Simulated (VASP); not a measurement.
Input of a VASP 6.6.1 run:

File INCAR:

```
PREC = Accurate ; ENCUT = 520
EDIFF = 1E-7 ; ISMEAR = 1
SIGMA = 0.1 ; LREAL = F
LASPH = T ; NELM = 100
ALGO = Normal ; ISIF = 2
LWAVE = F ; LCHARG = F
GGA = PE ; NBANDS = 18
```

Contents of KPOINTS:

```
regular mesh
0
Gamma
  8 8 8
```

File POSCAR:

```
GaIr
1.0
    2.9496169715      0.0000000000      0.0000000000
    0.0000000000      2.9496169715      0.0000000000
    0.0000000000      0.0000000000      2.9496169715
Ga Ir
1 1
Direct
    0.0000000000      0.0000000000      0.0000000000
    0.5000000000      0.5000000000      0.5000000000
```

Potentials or basis: VASP PAW PBE potentials, release 64 (Ga_d, Ir).

Launch:

```bash
$ cat potpaw_PBE.64/Ga_d/POTCAR potpaw_PBE.64/Ir/POTCAR > POTCAR
$ mpirun -np 1 vasp_std > vasp.out
```

What does it give for the band gap on the k mesh?

None (metal or under the smearing width).

Predict the pressure.

31.7 GPa.

Caveat: the pressure on the cell as given is tens of GPa. Spin-orbit coupling is left out, which matters for the levels of Ir.

The PBE single point behind this (2 atoms in its input) took 16 s of wall time on one MPI rank of Intel Xeon Platinum 8175M (Skylake/Cascade Lake). The host was shared with other jobs, which can slow a run.
